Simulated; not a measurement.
# SrLi2SiO4, one structure, two calculations

Cell: a Materials Project structure (computed, not necessarily an observed phase), atoms as given.

Space group P3_121 (No. 152); a = 5.0812, c = 12.5812 Å, γ = 120.00°.

```
site  Wyckoff  site symmetry       x       y       z
  Li       6c              1  0.6641  0.5920  0.7454
  Sr       3b            .2.  0.4193  0.0000  0.8333
  Si       3a            .2.  0.2773  0.0000  0.3333
 O13       6c              1  0.5506  0.5148  0.1064
 O19       6c              1  0.0666  0.7610  0.9960
```

One atom of each set is listed.

First run. The numbers come from a DFT calculation (PBE, plane waves and PAW, scalar-relativistic, 420 eV cutoff, Γ-centred 6×6×2 k-points, Fermi–Dirac smearing 0.02 eV).

| site | V_zz (10²¹ V/m²) | η |
| --- | --- | --- |
| Li | -0.14 | 0.43 |
| Sr | -5.57 | 0.79 |
| Si | 0.82 | 0.60 |
| O13 | 4.09 | 0.21 |
| O19 | 4.23 | 0.18 |

Second run. The same atoms and settings, except that the functional is PBEsol.

**Question.** Given the first result, estimate the second.

**Answer.** 

| site | V_zz | η | change of V_zz |
| --- | --- | --- | --- |
| Li | -0.14 | 0.44 | 0.00 |
| Sr | -5.32 | 0.80 | +0.25 |
| Si | 0.82 | 0.59 | 0.00 |
| O13 | 3.92 | 0.21 | -0.17 |
| O19 | 4.08 | 0.19 | -0.15 |

The largest change of V_zz is on Sr, from -5.57 to -5.32. In per cent, |V_zz| changes by -4 on Sr, 0 on Si, -4 on O (all sites that start above 0.5).

Without spin–orbit coupling (the program notes it for Sr) the gradients can shift by some per cent, and by up to a factor of two, as the program warns.
For the first run: With these PAW files V_zz is typically within 2 to 3 % of all-electron values, but misses above 10 % occur on Li.

Time and hardware: of two timed runs behind this (inputs of 24 atoms), the shorter took 55 s of wall time and the longer 61 s, on one thread of Arm Neoverse V2. Launch command: `dft run input.yaml --threads 1 --pin off --max-ram 2560MiB --backend cpu --events-out ev --progress --plain --runs-dir out`. The hosts were shared with other jobs. The program was a development build.
